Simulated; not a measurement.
Relaxed sheet of MoSe2, cell area A = 9.330 Å²:

```xyz
3
Lattice="3.2822 0.0000 0.0000 -1.6411 2.8425 0.0000 0.0000 0.0000 32.6832" Properties=species:S:1:pos:R:3 pbc="T T F"
Se    0.0000    1.8950   14.6662
Mo    0.0000    0.0000   16.3412
Se    0.0000    1.8950   18.0163
```

These are results of DFT PBE+D3(BJ), scalar-relativistic, plane waves, PAW, not measurements. Plane waves to 420 eV, a k mesh through Γ of 12×12×1 on the computed 3-atom cell and Gaussian smearing (0.02 eV); no spin polarisation. No periodic images along c.

Under strain along y with x held, atoms relaxed, stress positive in compression; ΔE is the free energy at this smearing, of which the stress is the derivative:

```
strain (%)  σxx (N/m)  σyy (N/m)  ΔE (meV/cell) thickness (Å)
        -2      0.514      2.500          14.20          3.373
        +2     -0.446     -2.160          12.91          3.326
```

Task: Which in-plane elastic constants follow from the stresses?

Result: Central differences over Δε = 0.04 give C22 = 116.5 N/m from the stress along the strain and C12 = 24.0 N/m from the stress across it. The sheet is hexagonal, so C22 = C11: Poisson's ratio is C12/C11 = 0.21, Young's modulus (C11² − C12²)/C11 = 112 N/m and the shear modulus (C11 − C12)/2 = 46.2 N/m.

Task: Do the energies agree?

Result: The second difference [ΔE(−ε) + ΔE(+ε)]/(A·ε²) = (14.20 + 12.91) meV/(9.330 Å² × 0.0004) × 16.02 N/m per eV/Å² = 116.4 N/m should equal C22 = 116.5 N/m; they differ by 0.1 %, so the two routes agree. The stress in compression and in tension differ in size because of the third-order constants.

Task: The unstrained thickness between the outer atoms is 3.350 Å. How does it respond?

Result: d ln t/dε = (3.326 − 3.373)/(3.350 × 0.04) = -0.35: the sheet thins as it is stretched, as its bonds turn towards the plane.

Task: The gap on the k mesh is 1.532 eV at −2 %, 1.555 eV unstrained and 1.453 eV at +2 %. What is its slope?

Result: On the stretched side -51 meV a percent, on the compressed side 11 meV a percent. The slopes differ in sign or size, which suggests that different band extrema set the gap on the two sides.

The reference crystal is a form of MoSe2, which isn't its usual structure.

The sheet resists in-plane strain through its covalent Mo d-Se p network, but part of the deformation is taken up by changes in bond angle, which couples stretching to thinning. The larger stress in compression than in tension reflects the usual anharmonicity: repulsion steepens as atoms approach, while bonding weakens as they separate.

The gap is largest without strain among the three states and falls on both sides, much faster in tension. In trigonal-prismatic MoSe2 the band edges at K are mainly Mo d states, and stretching reduces the overlap that separates them, so a K-K gap probably governs the tensile side. In compression the conduction valley between Γ and K, with more Se p character, probably drops below the one at K and makes the gap indirect. That would explain the reversal, though the gap values alone don't identify the extrema. Because uniaxial strain breaks the threefold symmetry and lets the extrema drift away from K, a fixed mesh may miss them, leaving the two slopes less certain than the elastic constants.

Wall-clock times with 3 atoms in the input, where recorded: PBE+D3(BJ) relaxation (3 runs), 9.1 to 12 s each on 4 threads; PBE+D3(BJ) cell relaxation (2 runs), 6.3 to 42 s each on 1 to 4 threads. They ran on AMD EPYC 9R45 (Zen 5) or Arm Neoverse V2. Launch command of the longest: `dft run input.yaml --threads 1 --pin off --max-ram 2560MiB --backend cpu --events-out ev --progress --plain --runs-dir out`. This isn't a like-for-like benchmark. The hosts were shared with other jobs. The program was a development build.
